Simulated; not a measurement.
Crystal: MoSeS, a slab with vacuum.

```
Mo Se S
1.0
     3.24981    0.00000    0.00000
    -1.62490    2.81442    0.00000
     0.00000    0.00000   22.18204
Mo Se S
2 2 2
Direct
  0.66667 0.33333 0.45028
  0.33333 0.66667 0.15159
  0.33333 0.66667 0.37457
  0.33333 0.66667 0.52594
  0.66667 0.33333 0.22068
  0.66667 0.33333 0.08254
```

Base run:

```yaml
Program: an electronic-structure code
Functional: PBEsol
Potentials_or_basis: built-in PAW
Cutoff: 420 eV
Density_cutoff: 1680 eV
k_mesh: 9 × 9 × 2
Occupations: fermi-dirac, width 0.05 eV
Spin: no spin polarisation
Hubbard_terms: Mo d U = 8 eV
```

Its results: band gap on the k mesh 0.05 eV, direct; largest force 0.277 eV/Å.

Question: The run is repeated on the same cell with these changes: hubbard terms from Mo d U = 8 eV to Mo d U = 3 eV. What comes out?

Answer: Band gap on the k mesh 0.54 eV, direct; largest force 0.176 eV/Å.

Caveats: the PAW data sets come from PBE, with cores solved anew for the run's functional, which leaves a small shift of forces and pressure.

Not every run made on this cell is shown here.

Of two timed runs behind this (PBEsol+U band structure; inputs of 6 atoms), the shorter took 53 s of wall time and the longer 60 s, on 2 threads of Arm Neoverse V2. The hosts were shared with other jobs. The program was a development build.
